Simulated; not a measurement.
**Y$_{2}$SeO$_{2}$ (P-3m1), stationary points along a deformation path**

Theory: DFT PBEsol, scalar-relativistic, plane waves, PAW. Cutoff 420 eV, Γ-centred 9×9×6 k-points, Gaussian smearing of 0.05 eV. No spin polarisation. Energies are free energies at this smearing, counted from the undisturbed cell; pressure is positive in compression.

Zero of the scan (as given, not relaxed at this level; it stands at -2.9 GPa, and it needn't be the usual structure):

```xyz
5
Lattice="3.8306 0.0000 0.0000 -1.9153 3.3174 0.0000 0.0000 0.0000 6.7995" Properties=species:S:1:pos:R:3 pbc="T T T"
Y     0.0000    2.2116    1.9787
Y     1.9153    1.1058    4.8208
Se    0.0000    0.0000    0.0000
O     0.0000    2.2116    4.2541
O     1.9153    1.1058    2.5454
```

At fixed volume and fractional coordinates, lengths along (0.000, 0.000, 1.000) are scaled against those across it; ρ is that ratio over its starting value. V = 17.281 Å³/atom. Δσ is the stress along the axis less the mean stress across it (compression positive).

| ρ | ΔE (meV/atom) | Δσ (GPa) | space group |
| --- | --- | --- | --- |
| 0.800 | 229.8 | 29.48 | P-3m1 |
| 0.850 | 120.6 | 20.78 | P-3m1 |
| 0.920 | 31.9 | 10.54 | P-3m1 |
| 0.960 | 7.8 | 5.21 | P-3m1 |
| 1.000 | 0.0 | 0.09 | P-3m1 |
| 1.050 | 10.6 | -6.16 | P-3m1 |
| 1.100 | 41.4 | -12.29 | P-3m1 |
| 1.200 | 155.3 | -24.23 | P-3m1 |
| 1.300 | 327.0 | -34.96 | P-3m1 |

Q: How does the stress give the slope of the energy, and where is the energy stationary?

A: Along the path d ln(length) is 2/3 d ln ρ on the axis and −1/3 d ln ρ across it, so dE/d ln ρ = −(2/3) V Δσ: the energy falls with ρ where Δσ is positive. Δσ vanishes or changes sign between ρ = 1.000 and 1.050, a minimum (near 1.00 by linear interpolation). Pairs of stationary points between two samples would go unseen, and could change a minimum read from distant neighbours into a maximum.

Q: Integrate that slope from ρ = 1 to 1.200 by the trapezoid rule.

A: With V/N in Å³ and 1 eV/Å³ = 160.2 GPa the slopes at ρ = 1.000, 1.050, 1.100, 1.200 are -6, 443, 884, 1742 meV/atom per unit of ln ρ. The steps add 10.7 + 30.9 + 114.2 = 155.8 meV/atom, against 155.3 from the energies; the trapezoid rule misses the curvature of the slope within each step.

Forces appear on the atoms along this scan, and letting them relax would lower the energy and soften the response. The gap closes along the scan, which can put kinks into the curve.

Cost: 9 of the runs behind this (PBEsol single point; inputs of 5 atoms) took 9.6 to 11 s of wall time each (median 10 s), on one thread (processor not recorded). The program was a development build.
